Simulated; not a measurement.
**CaF2: a kink in the gap at zero strain**

CaF2, Fm-3m, a = 5.439 Å. The program: r2SCAN, PAW, 500 eV, Γ-centred 6×6×4 mesh on 6 atoms, Gaussian smearing 0.02 eV; no spin polarisation. Series: uniaxial strain along c, with a, b and atoms relaxed; x is the strain in per cent. The axes a, b, c are those of the computed cell (3.846, 3.846, 5.439 Å), along [1 1 0], [-1 1 0], [0 0 1] of the cell named above. The gap is sought over the whole zone.

```tsv
x (%)	gap y (eV)
-6.0	?
-4.0	7.899
-2.0	7.985
0.0	8.032
2.0	7.903
4.0	7.746
6.0	7.563
```

Problem. Is one smooth curve through all rows a fair model? Fit what is, and predict the missing gap.

Solution. No: the slope next to zero is 2.3 eV per unit strain under compression and -6.5 under tension. An edge lies in valleys that are equivalent at zero strain; strain shifts them apart, and each sign of strain brings another set to the edge. Lines through each side, zero included: y = 8.039 + 0.03325 x (compression), y = 8.046 − 0.07820 x (tension). At x = -6.0 the first gives 7.839 eV. The run gave 7.770 eV, so the fit is 0.069 eV too high, 15 % of the span of the series, against an rms of 0.009 eV on the fitted rows. The row lies outside the fitted range. The branch bends, which a line through the inner rows can't show.

Semilocal functionals give gaps under the measured ones; changes of the gap mostly carry over better.

Timing: 14 of the runs behind this (inputs of 6 atoms) took 5.9 to 63 s of wall time each (median 51 s), on one thread of AMD EPYC (Zen 3) or Intel Xeon Platinum 8488C (Sapphire Rapids). Among them: r2SCAN single point, 5.9 s; r2SCAN cell relaxation (6 runs), 47 to 63 s each. This isn't a like-for-like benchmark. The hosts were shared, so the times are rough. The program was a development build.
